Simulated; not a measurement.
ThIr3B2

**What was measured.** A cell as deposited of hexagonal ThIr3B2 (space group P6/mmm), temperature not stated, from the Crystallography Open Database (1980, doi:10.1016/0038-1098(80)90221-5), has a, c = 5.449, 3.230 Å and 13.84 Å³/atom.

The computed numbers are results of PBE, scalar-relativistic (no spin polarisation) in a plane-wave PAW code at 420 eV, Γ-centred 6×6×10 mesh, 0.05 eV Gaussian smearing; PAW files: the program's generated set soft_2.

```
CELL_PARAMETERS angstrom
5.49442 0.00000 0.00000
-2.74721 4.75831 0.00000
0.00000 0.00000 3.23063
ATOMIC_POSITIONS crystal
Th 0.00000 0.00000 0.00000
B 0.33333 0.66667 0.00000
B 0.66667 0.33333 0.00000
Ir 0.50000 0.00000 0.50000
Ir 0.50000 0.50000 0.50000
Ir 0.00000 0.50000 0.50000
```

The chain of runs began from a cell as deposited in COD, expanded in volume.

The cell above was scaled in volume, and shape and atoms were relaxed at each volume within its symmetry. Energies are counted from the cell above.

Cell and atoms are those of this level's equilibrium.

```json
{"V (Å³/atom)": "13.303", "ΔE (meV/atom)": "37.41", "P from the stress (GPa)": "16.25"}
{"V (Å³/atom)": "13.514", "ΔE (meV/atom)": "19.25", "P from the stress (GPa)": "11.33"}
{"V (Å³/atom)": "13.795", "ΔE (meV/atom)": "4.64", "P from the stress (GPa)": "5.36"}
{"V (Å³/atom)": "14.077", "ΔE (meV/atom)": "0.00", "P from the stress (GPa)": "0.00"}
{"V (Å³/atom)": "14.359", "ΔE (meV/atom)": "4.28", "P from the stress (GPa)": "-4.81"}
{"V (Å³/atom)": "14.640", "ΔE (meV/atom)": "16.56", "P from the stress (GPa)": "-9.11"}
{"V (Å³/atom)": "15.062", "ΔE (meV/atom)": "48.15", "P from the stress (GPa)": "-14.74"}
{"V (Å³/atom)": "15.485", "ΔE (meV/atom)": "93.42", "P from the stress (GPa)": "-19.50"}
```

Question: Do the energies and the pressures agree? Compare −ΔE/ΔV between neighbouring points (1 meV/Å³ = 0.1602 GPa) with the mean of their pressures.

Answer: 
```json
{"interval (Å³/atom)": "13.30 to 13.51", "−ΔE/ΔV (GPa)": "13.8", "mean P (GPa)": "13.8"}
{"interval (Å³/atom)": "13.51 to 13.80", "−ΔE/ΔV (GPa)": "8.3", "mean P (GPa)": "8.3"}
{"interval (Å³/atom)": "13.80 to 14.08", "−ΔE/ΔV (GPa)": "2.6", "mean P (GPa)": "2.7"}
{"interval (Å³/atom)": "14.08 to 14.36", "−ΔE/ΔV (GPa)": "-2.4", "mean P (GPa)": "-2.4"}
{"interval (Å³/atom)": "14.36 to 14.64", "−ΔE/ΔV (GPa)": "-7.0", "mean P (GPa)": "-7.0"}
{"interval (Å³/atom)": "14.64 to 15.06", "−ΔE/ΔV (GPa)": "-12.0", "mean P (GPa)": "-11.9"}
{"interval (Å³/atom)": "15.06 to 15.48", "−ΔE/ΔV (GPa)": "-17.2", "mean P (GPa)": "-17.1"}
```
They differ by 0.06 GPa at most.

Question: What do the two routes give for V0, B0 and B0′?

Answer: A third-order Birch–Murnaghan fit of the energies: V0 = 14.08 Å³/atom, B0 = 253 GPa, B0′ = 4.5. A polynomial of P in ln V, with B = −dP/d ln V at P = 0: V0 = 14.08 Å³/atom, B0 = 254 GPa, B0′ = 4.4.

B0·V0 = 253.4 GPa × 14.08 Å³ = 22.27 eV/atom sets the scale: near the minimum ΔE ≈ ½ B0 V0 x², with x = V/V0 − 1, and a pressure of 2.5 GPa squeezes the volume by about 1 %. At the ends of the curve: x = −5.5 % predicts 33.7 meV/atom and the run gives 37.4; x = +10.0 % predicts 111.3 meV/atom and the run gives 93.4. Compression costs more and expansion less than the parabola says, since the crystal stiffens as it shrinks; B0′ measures that.

**Comparison.** The computed cell (5.494, 3.231 Å, 14.08 Å³/atom) differs from the database's by +1.7 % in volume, about +0.6 % in length. The axes miss by +0.8 %, +0.0 %. PBE usually overestimates volumes by a few per cent. Spin–orbit coupling, left out, also moves the volume of such heavy elements' compounds.

Scalar-relativistic only: spin–orbit splittings of the heavy atoms' levels are missing. The cell is a metal with an odd number of electrons, and spin polarisation wasn't tried.

ThIr3B2 comes out as a stiff metal, with a bulk modulus of about 253 GPa, far above that of elemental thorium and below that of iridium. The likely reason is the iridium–boron framework: kagome layers of Ir, held together by partly filled 5d bands, are linked through boron by covalent Ir 5d–B 2p bonds. Compression raises the kinetic energy and core overlap faster than it gains bonding, while expansion weakens the bonds, hence the asymmetric energy curve.

The misfit to the measured cell is almost wholly in the basal plane: a is too long by 0.8 %, while c is reproduced. This suggests that the Ir–Ir contacts within the kagome net are slightly underbound, though the missing spin–orbit coupling could contribute as well. The good volume therefore doesn't mean an equally good description of both directions. The agreement of energies and stresses supports the numerical soundness of the equation of state, but a hydrostatic curve leaves the shear stiffness and the stability against symmetry-breaking distortions undetermined.

Wall times with 6 atoms in the input, where recorded: PBE fixed-volume relaxation (7 runs), 6.5 to 9.7 s each; PBE single point, 20 s. They ran on 4 threads of Arm Neoverse V2. Launch command: `dft run input.yaml --threads 4 --pin off --max-ram 8192MiB --backend cpu --events-out ev --progress --plain --runs-dir out`. This isn't a like-for-like benchmark. The hosts were shared with other jobs. The program was a development build.
